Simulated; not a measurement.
Runs of the program on CuO. The typed cell holds 4 atoms: a = 2.993 Å, b = 2.993 Å, c = 5.184 Å, α = 73.22°, β = 73.22°, γ = 60.00°. The cell comes from a database or a generator and needn't be the stable form of this composition.

```tsv
task	level	U	cell	cutoff (eV)	hubbard projectors	double counting	gap on the mesh (eV)	pressure (GPa)	relaxed volume (Å³/atom)
density of states	r2SCAN	-	as given	500	-	-	none	-2.0	-
relaxation of cell and atoms	PBEsol+U	Cu d U = 4.5 eV	relaxed	420	ortho-atomic (the default)	fll (the default)	none	0.0	9.20
relaxation of cell and atoms	PBEsol+U	Cu d U = 5.3 eV	relaxed	420	ortho-atomic (the default)	fll (the default)	none	0.0	(a)
relaxation of cell and atoms	LDA	-	relaxed	420	-	-	none	0.0	8.77
```

Alike in all rows: potentials or basis built-in PAW; no spin polarisation; k mesh 10 × 10 × 6; smearing fermi-dirac 0.05 eV.

**Question.** Fill in the values left out.

**Answer.** (a) 9.22.

Caveats: the run has no spin polarisation; the PAW data sets come from PBE, with cores solved anew for the run's functional, which leaves a small shift of forces and pressure; the plane-wave basis is chosen anew once the cell has moved, so the energies of steps on either side of that aren't comparable (some runs); semilocal functionals often make such compounds metallic where correlation or magnetic order opens a gap, which also shifts bond lengths (some runs); U without spin polarisation on a metal has little footing (some runs); forces of over 1 eV/Å show positions far from the minimum, so gaps and moduli don't describe the material at rest (some runs); the density of states is complete only up to the lowest level of the last band computed (some runs).

A k mesh can miss the band edges.

A gap of «none» marks a metal or a gap under the smearing width.

Not every run made on this cell is shown here.

Timing: 4 timed runs behind this (inputs of 4 atoms) took 89 s to 3.1 min of wall time each, on 2 threads of Arm Neoverse V1 or Arm Neoverse V2. Of these: LDA cell relaxation, 2.3 min; PBEsol+U cell relaxation (2 runs), 2.8 to 3.1 min each. Launch command: `dft run input.yaml --threads 2 --pin off --max-ram 5632MiB --backend cpu --events-out ev --progress --plain --runs-dir out`. Each time covers all that its run computed. The hosts were shared, so the times are rough. The program was a development build.
